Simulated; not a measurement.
**Calculated quadrupolar parameters for P2O5**

The cell is a Materials Project structure (computed, not necessarily an observed phase), atoms as given.

```xyz
28
Lattice="5.1128 2.9519 4.4748 -5.1128 2.9519 4.4748 0.0000 -5.9038 4.4748" Properties=species:S:1:pos:R:3 pbc="T T T"
P     3.5008   -2.8029    8.4235
P    -0.9351    1.3215    6.1861
P     0.0000    0.0000    8.4794
P     1.6120    0.1490    6.1861
P     0.0000    0.0000    1.7673
P    -4.1778   -1.6304    8.4235
P     0.6769    4.4332    8.4235
P    -0.6769   -1.4705    6.1861
O    -0.8419    1.1617    7.7743
O     0.5992    1.3040    5.7476
O    -3.6839   -3.0849    7.9850
O     3.6858    3.1002    5.5369
O     0.0000    0.0000    9.9129
O     2.1534   -2.6798    7.9466
O     0.8419   -4.7421    5.5369
O    -3.3975   -0.5250    7.9466
O     0.8297   -1.1710    5.7476
O     1.4270    0.1483    7.7743
O     1.2441    3.2048    7.9466
O    -1.4289   -0.1331    5.7476
O    -1.7154    2.4269    5.7092
O     0.0000    0.0000    3.2007
O    -4.5277    1.6419    5.5369
O     4.5136   -1.6479    7.9850
O    -1.2441   -2.6990    5.7092
O     2.9594    0.2721    5.7092
O    -0.8297    4.7328    7.9850
O    -0.5851   -1.3099    7.7743
```

Atom numbers follow the list; atoms alike are taken as one site, whose name carries the number of the first.

The numbers come from a DFT calculation (r2SCAN, plane waves and PAW, scalar-relativistic, 500 eV cutoff, Γ-centred 4×4×4 k-points, Fermi–Dirac smearing 0.02 eV).

C_Q = eQV_zz/h, which is 24.18 MHz for Q = 1 b and V_zz = 10²¹ V/m²; η = (V_xx − V_yy)/V_zz. Directions are in the Cartesian axes of the cell vectors above, for the atom listed; none is given where the gradient is under 0.02 or η is above 0.95.

```tsv
site	first atom	first shell	V_zz (10²¹ V/m²)	η	direction of V_zz (x, y, z)
P1	1	4 O at 1.43–1.60 Å	-8.96	0.01	0.94 -0.09 0.33
P3	3	4 O at 1.43–1.60 Å	-8.99	0.00	0.00 0.00 1.00
O9	9	2 P at 1.60 Å, angle 123°	13.05	0.63	0.33 -0.47 0.82
O10	10	2 P at 1.60 Å, angle 123°	13.07	0.64	0.91 -0.42 -0.01
O13	13	1 P at 1.43 Å	7.06	0.00	0.00 0.00 1.00
O14	14	1 P at 1.43 Å	7.08	0.03	0.94 -0.09 0.33
```

An axis of threefold or higher order runs through P3 and O13, so V_zz lies along it and η is zero. At O9 and O10 V_zz runs parallel to the line that joins its two neighbours (within 1°) in each case. At P1 V_zz points along its shortest bond, to O (within 1°). At O14 V_zz points along its bond to P (within 1°).

The largest force is 0.3 eV/Å, so the atoms aren't at the calculated equilibrium and relaxing them would move these values.

Timing: the run behind this (28 atoms in its input) took 2.7 min (wall time) on one thread of Arm Neoverse V2. The command was `dft run input.yaml --threads 1 --pin off --max-ram 2560MiB --backend cpu --events-out ev --progress --plain --runs-dir out`. The host was shared with other jobs. The program was a development build.
